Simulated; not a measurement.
# TaRu (Pm-3m): notebook

Runs on TaRu. Level: PBE. Tasks: single point.

Everything below comes from runs of the program. Logs are shortened: lines on timing, memory, paths and dates and some standing lists are left out, and cuts for length are marked.

**1. The crystal as given**

Symmetry: Pm-3m, No. 221, cubic system. The conventional cell has a = 3.187 Å, b = 3.187 Å, c = 3.187 Å, α = 90.00°, β = 90.00°, γ = 90.00°. Ta (site symmetry m-3m) is surrounded by 8 Ru at 2.76 Å. Ru (site symmetry m-3m) is surrounded by 8 Ta at 2.76 Å.

**2. Single point, PBE, 15.21 Å³/atom (volume scaled by 0.94)**

File input.yaml:

```yaml
crystal:
  lattice:
    - [3.1219409285, 0.0, 0.0]
    - [0.0, 3.1219409285, 0.0]
    - [0.0, 0.0, 3.1219409285]
  atoms:
    - { symbol: Ta, position: [0.5, 0.5, 0.5] }
    - { symbol: Ru, position: [0.0, 0.0, 0.0] }
kpoints:
  mp_grid: { grid: [8, 8, 8] }
scf:
  occupations: { method: fermi_dirac, width: 0.05 }
hamiltonian:
  xc: pbe
  pseudopotentials: { kind: all_electron, lapw: { basis_error: 0.0005 } }
output:
  forces: true
  stress: true
  eigenvalues: true
```

Potentials or basis: all-electron LAPW, scalar-relativistic.

On the command line:

```
> dft run input.yaml --threads 1 --pin off --max-ram 3072MiB --backend cpu --events-out ev --progress --plain --runs-dir out
```

The program printed:

```text
Warning: RAYON_NUM_THREADS=1 ignored (pool sized by the plan → 1); use --threads N
LAPW: plane waves up to 8.963 Å⁻¹, error target 5.0e-4 eV per atom; small_component_spin mean_spin; Ru in spheres of 1.315 Å, 32 of its electrons in bands, Dirac shells []; Ta in spheres of 1.388 Å, 43 of its electrons in bands, Dirac shells [] (how accurate: hamiltonian.pseudopotentials.lapw.basis_error, Limitations)
Engine: dft, aarch64-unknown-linux-gnu
Pseudopotentials: kind: all_electron
Pseudopotential: Ta, LAPW, valence charge 43, lapw/all_electron/scalar/gaussian/Ta, Koelling and Harmon's equation, gaussian nucleus
Pseudopotential: Ru, LAPW, valence charge 32, lapw/all_electron/scalar/gaussian/Ru, Koelling and Harmon's equation, gaussian nucleus
Functional definition: PBE
  parameter kappa = 0.804
  parameter beta = 0.06672455060314922
  exchange = pbe_x(kappa = kappa, mu = beta*pi^2/3)
  correlation = pbe_c(beta = beta)
Crystal: 2 atoms, lattice volume = 30.428 Å³
Basis set: ecut = 306.0748700252619 eV, 365 PW (Γ), exchange–correlation at level 2
Bands: 45, of which v1, the nominal top of the filled ones, is band 38 counted from 1 (37 counted from 0)
Symmetry: 48 space group operations
Space group: Pm-3m (ITA 221), of the structure as read, at distance tolerance 3.1e-5 Å
k-points: 35 of 512
Non-local potential: Ta, projectors of the file, none
Non-local potential: Ru, projectors of the file, none
Initial density: superposition of atomic densities (chi_scale 0.1, normalization cell, long waves kept (reshape's long-wave potential 0.00 eV rms))
Initial wavefunctions: plane waves of lowest kinetic energy (no species holds an atomic orbital)
Functional: x = pbe(κ = 0.804, μ = 0.2195149727645171), c = pbe(β = 0.06672455060314922)
iter 1 solved again at ethr=1.94e-3 eV; its pass at ethr=1.00e-1 eV (dr2=1.46e0 eV) is discarded
SCF iter   1: F=—  HF=-547865.756910 eV  |F-HF|=—  |Δ(HF+E_count)|=         —  Δρ=6.50e-2  dr2=1.46e0  ethr=1.94e-3  ⟨swp⟩=2.0  Hψ=9438  notcnv=0
preconditioner: auto → Kerker (q_TF=auto, 3.171 Å⁻¹)  [metal: Δε(μ)=0.020 eV  Ē_g=21.335 eV  σ=0.050 eV  W_gap=0.10  n_scr=18 (ndim 8)  ℏωp=38.7 eV  f_vac=0.000  D(μ)=2.46/eV (n_scr^D=26)]
SCF iter   2: F=—  HF=-547866.378188 eV  |F-HF|=—  |Δ(HF+E_count)|=   6.21e-1  Δρ=8.86e-2  dr2=4.34e0  ethr=1.94e-3  ⟨swp⟩=2.4  Hψ=4675  notcnv=0  recentre
iter 3 solved again at ethr=1.31e-4 eV; its pass at ethr=1.94e-3 eV (dr2=9.81e-2 eV) is discarded
SCF iter   3: F=—  HF=-547864.866107 eV  |F-HF|=—  |Δ(HF+E_count)|=    1.51e0  Δρ=2.23e-2  dr2=9.81e-2  ethr=1.31e-4  ⟨swp⟩=2.0  Hψ=7624  notcnv=0
SCF iter   4: F=—  HF=-547864.781706 eV  |F-HF|=—  |Δ(HF+E_count)|=         —  Δρ=7.53e-3  dr2=1.91e-2  ethr=1.31e-4  ⟨swp⟩=2.0  Hψ=4632  notcnv=0
the basis was enlarged: its passes take 405.6 KiB over the memory plan, 1 of 1 planned eigensolver slots
SCF iter   5: F=—  HF=-547864.775501 eV  |F-HF|=—  |Δ(HF+E_count)|=   6.21e-3  Δρ=5.81e-3  dr2=9.49e-3  ethr=2.55e-5  ⟨swp⟩=2.0  Hψ=4667  notcnv=0
SCF iter   6: F=—  HF=-547864.778008 eV  |F-HF|=—  |Δ(HF+E_count)|=   2.51e-3  Δρ=3.50e-3  dr2=4.19e-3  ethr=1.27e-5  ⟨swp⟩=2.0  Hψ=4560  notcnv=0
SCF iter   7: F=—  HF=-547864.777495 eV  |F-HF|=—  |Δ(HF+E_count)|=   5.12e-4  Δρ=3.42e-3  dr2=6.36e-3  ethr=5.59e-6  ⟨swp⟩=2.0  Hψ=4478  notcnv=0
SCF iter   8: F=—  HF=-547864.776239 eV  |F-HF|=—  |Δ(HF+E_count)|=   1.26e-3  Δρ=8.68e-4  dr2=3.12e-4  ethr=5.59e-6  ⟨swp⟩=2.0  Hψ=4284  notcnv=0
SCF iter   9: F=—  HF=-547864.776135 eV  |F-HF|=—  |Δ(HF+E_count)|=   1.03e-4  Δρ=2.51e-4  dr2=2.98e-5  ethr=4.17e-7  ⟨swp⟩=2.0  Hψ=4668  notcnv=0
SCF iter  10: F=—  HF=-547864.776133 eV  |F-HF|=—  |Δ(HF+E_count)|=   2.24e-6  Δρ=1.16e-4  dr2=7.67e-6  ethr=3.98e-8  ⟨swp⟩=2.0  Hψ=4668  notcnv=0
SCF iter  11: F=—  HF=-547864.776132 eV  |F-HF|=—  |Δ(HF+E_count)|=   8.56e-7  Δρ=3.61e-5  dr2=8.07e-7  ethr=1.02e-8  ⟨swp⟩=2.0  Hψ=4668  notcnv=0
SCF iter  12: F=-547864.776132 eV  HF=-547864.776132 eV  |F-HF|=5.17e-8  |Δ(HF+E_count)|=   1.08e-7  Δρ=9.92e-6  dr2=5.06e-8  ethr=1.08e-9  ⟨swp⟩=2.0  Hψ=4668  notcnv=0
SCF 1 converged in 12 iterations: F = -547864.776132 eV  dr2 = 5.06e-8
SCF converged after 12 iterations
Free energy (F): -547864.776132 eV
Harris-Foulkes:  -547864.776132 eV  (|F-HF|=5.17e-8)
Internal energy: -547864.751176 eV  (E = F + TS)
E sigma→0 (E₀):  -547864.763654 eV
Entropy (-TS):   -0.024956 eV (-12.478 meV/atom)
Fermi energy:    27.325878 eV
--- Per-component energies (eV) ---
  E_band       = -8952.928570
  E_kinetic    = 602155.673691
  E_xc         = -12266.711105
  E_electrostatic = -1137753.713761  (all electrons and nuclei)
  E_smearing   = -0.024956  (= −TS)
  E_closure    = 0.000000  (closes the sum)
  E_atoms      = -547845.313447  (free atoms, spherical and without spin; not in F)
  Σ components = -547864.776132   (vs F -547864.776132, Δ=0.00e0)
  Basis errors (estimates in eV, not in F): energy 1.2e-4 per atom: plane waves 1.1e-4 (5.4e-5 summed), levels above the bands 7.6e-88, relativity 3.6e-8, radial functions 1.8e-5, core shells 6.0e-8; eigenvalues (radial functions only) 1.5e-6; not estimated: angular momenta, meshes, grids; target (lapw.basis_error) 5.0e-4; muffin-tin radii Ru 1.315 Å, Ta 1.388 Å
--- Forces (eV/Å), atoms counted from 1 ---
  atom   1  Ta    -0.00000000     0.00000000    -0.00000000
  atom   2  Ru    -0.00000000     0.00000000    -0.00000000
  max |Σ_I F_I| component: 6.97e-30 eV/Å
--- Stress (GPa, compression-positive) ---
       14.253600      -0.000000       0.000000
       -0.000000      14.253600       0.000000
        0.000000       0.000000      14.253600
  P = ⅓ Tr σ = 14.2536 GPa (142.536 kbar)
--- Band table (eV; the first three rows and the last of 35) ---
  k-point 0: bands = ["-416.6463", "-416.6463", "-416.6463", "-368.5930", "-368.5930", "-368.5930", "-242.7223", "-242.7223", "-242.6892", "-242.6892", "-242.6892", "-190.1526", "-190.1526", "-190.1447", "-190.1447", "-190.1447", "-45.9614", "-41.2408", "-15.9505", "-15.9505", "-15.9505", "-7.5994", "-7.5994", "-7.5994", "6.9609", "6.9609", "6.9609", "6.9697", "6.9697", "6.9697", "6.9725", "18.2016", "20.9893", "20.9893", "24.7717", "24.7717", "24.7717", "28.3590", "28.3590", "31.6419", "31.6419", "31.6419", "35.6507", "35.6507", "35.6507"]
  k-point 1: bands = ["-416.6463", "-416.6463", "-416.6463", "-368.5930", "-368.5930", "-368.5930", "-242.7223", "-242.7223", "-242.6892", "-242.6892", "-242.6892", "-190.1526", "-190.1526", "-190.1447", "-190.1447", "-190.1447", "-45.9596", "-41.2393", "-15.9671", "-15.9470", "-15.9470", "-7.6601", "-7.6000", "-7.6000", "6.9596", "6.9620", "6.9620", "6.9659", "6.9703", "6.9703", "6.9716", "18.5662", "21.1719", "21.2736", "24.7421", "24.7421", "24.8919", "27.9264", "28.5097", "30.5540", "30.5540", "31.3824", "34.6320", "37.1131", "37.1131"]
  k-point 2: bands = ["-416.6463", "-416.6463", "-416.6463", "-368.5930", "-368.5930", "-368.5930", "-242.7223", "-242.7223", "-242.6892", "-242.6892", "-242.6892", "-190.1526", "-190.1526", "-190.1447", "-190.1447", "-190.1447", "-45.9553", "-41.2356", "-16.0067", "-15.9384", "-15.9384", "-7.8041", "-7.6014", "-7.6014", "6.9567", "6.9570", "6.9633", "6.9633", "6.9693", "6.9731", "6.9731", "19.5687", "21.7046", "21.9676", "24.7063", "24.7063", "25.2180", "26.8417", "28.7963", "28.9301", "28.9301", "30.7362", "32.8332", "39.8313", "39.8313"]
  k-point 34: bands = ["-416.6463", "-416.6463", "-416.6463", "-368.5930", "-368.5930", "-368.5930", "-242.7223", "-242.7223", "-242.6892", "-242.6892", "-242.6892", "-190.1526", "-190.1526", "-190.1447", "-190.1447", "-190.1447", "-45.9317", "-41.1964", "-16.0431", "-16.0431", "-16.0431", "-7.9299", "-7.9299", "-7.9299", "6.9569", "6.9569", "6.9569", "6.9612", "6.9762", "6.9762", "6.9762", "23.3689", "23.3689", "23.3689", "24.1794", "24.1794", "24.1794", "27.0360", "27.0360", "31.8617", "31.8617", "34.7378", "35.5902", "37.1584", "37.1584"]
```

Run time: 24 s. Hardware: 1 thread of Arm Neoverse V1, shared host; peak memory 0.39 GiB.

Results:

```yaml
Free_energy: -547864.7761 eV
Pressure: 14.3 GPa
Band_gap_on_the_k_mesh: none (metal or under the smearing width)
```

**3. Single point, PBE, 15.54 Å³/atom (volume scaled by 0.96)**

input.yaml, as its differences from that of step 2:

```diff
@@ -2,5 +2,5 @@
   lattice:
-    - [3.1219409285, 0.0, 0.0]
-    - [0.0, 3.1219409285, 0.0]
-    - [0.0, 0.0, 3.1219409285]
+    - [3.1439271524, 0.0, 0.0]
+    - [0.0, 3.1439271524, 0.0]
+    - [0.0, 0.0, 3.1439271524]
   atoms:
```

Potentials or basis: all-electron LAPW, scalar-relativistic.

On the command line:

```
> dft run input.yaml --threads 1 --pin off --max-ram 3072MiB --backend cpu --events-out ev --progress --plain --runs-dir out
```

Run time: 24 s. Hardware: 1 thread of Arm Neoverse V1, shared host; peak memory 0.39 GiB.

Results (log left out):

```yaml
Free_energy: -547864.8209 eV
Pressure: 8.0 GPa
Band_gap_on_the_k_mesh: none (metal or under the smearing width)
```

**4. Single point, PBE, 15.86 Å³/atom (volume scaled by 0.98)**

input.yaml, as its differences from that of step 3:

```diff
@@ -2,5 +2,5 @@
   lattice:
-    - [3.1439271524, 0.0, 0.0]
-    - [0.0, 3.1439271524, 0.0]
-    - [0.0, 0.0, 3.1439271524]
+    - [3.1656100938, 0.0, 0.0]
+    - [0.0, 3.1656100938, 0.0]
+    - [0.0, 0.0, 3.1656100938]
   atoms:
```

On the command line:

```
> dft run input.yaml --threads 1 --pin off --max-ram 3072MiB --backend cpu --events-out ev --progress --plain --runs-dir out
```

Wall time 24 s (1 thread of Arm Neoverse V1, shared host); peak memory 0.39 GiB.

The run converged. Its results:

```
Free energy            : -547864.8417 eV
Pressure               : 2.4 GPa
Band gap on the k mesh : none (metal or under the smearing width)
```

**5. Single point, PBE, 16.19 Å³/atom**

input.yaml, as its differences from that of step 4:

```diff
@@ -2,5 +2,5 @@
   lattice:
-    - [3.1656100938, 0.0, 0.0]
-    - [0.0, 3.1656100938, 0.0]
-    - [0.0, 0.0, 3.1656100938]
+    - [3.187, 0.0, 0.0]
+    - [0.0, 3.187, 0.0]
+    - [0.0, 0.0, 3.187]
   atoms:
```

On the command line:

```
> dft run input.yaml --threads 1 --pin off --max-ram 3072MiB --backend cpu --events-out ev --progress --plain --runs-dir out
```

Wall time 23 s (1 thread of Arm Neoverse V1, shared host); peak memory 0.39 GiB.

Results (log left out):

- Free energy: -547864.8411 eV
- Pressure: -2.6 GPa
- Band gap on the k mesh: none (metal or under the smearing width)

**6. Single point, PBE, 16.51 Å³/atom (volume scaled by 1.02)**

input.yaml, as its differences from that of step 5:

```diff
@@ -2,5 +2,5 @@
   lattice:
-    - [3.187, 0.0, 0.0]
-    - [0.0, 3.187, 0.0]
-    - [0.0, 0.0, 3.187]
+    - [3.2081065754, 0.0, 0.0]
+    - [0.0, 3.2081065754, 0.0]
+    - [0.0, 0.0, 3.2081065754]
   atoms:
```

Potentials or basis: all-electron LAPW, scalar-relativistic.

On the command line:

```
> dft run input.yaml --threads 1 --pin off --max-ram 3072MiB --backend cpu --events-out ev --progress --plain --runs-dir out
```

Wall time 22 s (1 thread of Arm Neoverse V1, shared host); peak memory 0.39 GiB.

It converged, with:

- Free energy: -547864.8211 eV
- Pressure: -7.2 GPa
- Band gap on the k mesh: none (metal or under the smearing width)

**7. Single point, PBE, 16.83 Å³/atom (volume scaled by 1.04)**

input.yaml, as its differences from that of step 6:

```diff
@@ -2,5 +2,5 @@
   lattice:
-    - [3.2081065754, 0.0, 0.0]
-    - [0.0, 3.2081065754, 0.0]
-    - [0.0, 0.0, 3.2081065754]
+    - [3.22893902, 0.0, 0.0]
+    - [0.0, 3.22893902, 0.0]
+    - [0.0, 0.0, 3.22893902]
   atoms:
```

On the command line:

```
> dft run input.yaml --threads 1 --pin off --max-ram 3072MiB --backend cpu --events-out ev --progress --plain --runs-dir out
```

It took 22 s on 1 thread of Arm Neoverse V1, shared host; peak memory 0.39 GiB.

It converged, with:

- Free energy: -547864.7839 eV
- Pressure: -11.2 GPa
- Band gap on the k mesh: none (metal or under the smearing width)

**8. Single point, PBE, 17.16 Å³/atom (volume scaled by 1.06)**

input.yaml, as its differences from that of step 7:

```diff
@@ -2,5 +2,5 @@
   lattice:
-    - [3.22893902, 0.0, 0.0]
-    - [0.0, 3.22893902, 0.0]
-    - [0.0, 0.0, 3.22893902]
+    - [3.2495060651, 0.0, 0.0]
+    - [0.0, 3.2495060651, 0.0]
+    - [0.0, 0.0, 3.2495060651]
   atoms:
```

On the command line:

```
> dft run input.yaml --threads 1 --pin off --max-ram 3072MiB --backend cpu --events-out ev --progress --plain --runs-dir out
```

It took 27 s on 1 thread of Arm Neoverse V1, shared host; peak memory 0.39 GiB.

Results (log left out):

```yaml
Free_energy: -547864.7311 eV
Pressure: -14.8 GPa
Band_gap_on_the_k_mesh: none (metal or under the smearing width)
```

**9. For comparison**

An earlier run on the cell as given: functional PBE; potentials or basis all-electron LAPW, scalar-relativistic; cutoff 271 eV (chosen from the basis error); basis error allowed 0.001 eV/atom; k mesh 8 × 8 × 8; occupations fermi-dirac, width 0.05 eV; no spin polarisation.

* Pressure: -2.6 GPa
* Band gap on the k mesh: none (metal or under the smearing width)
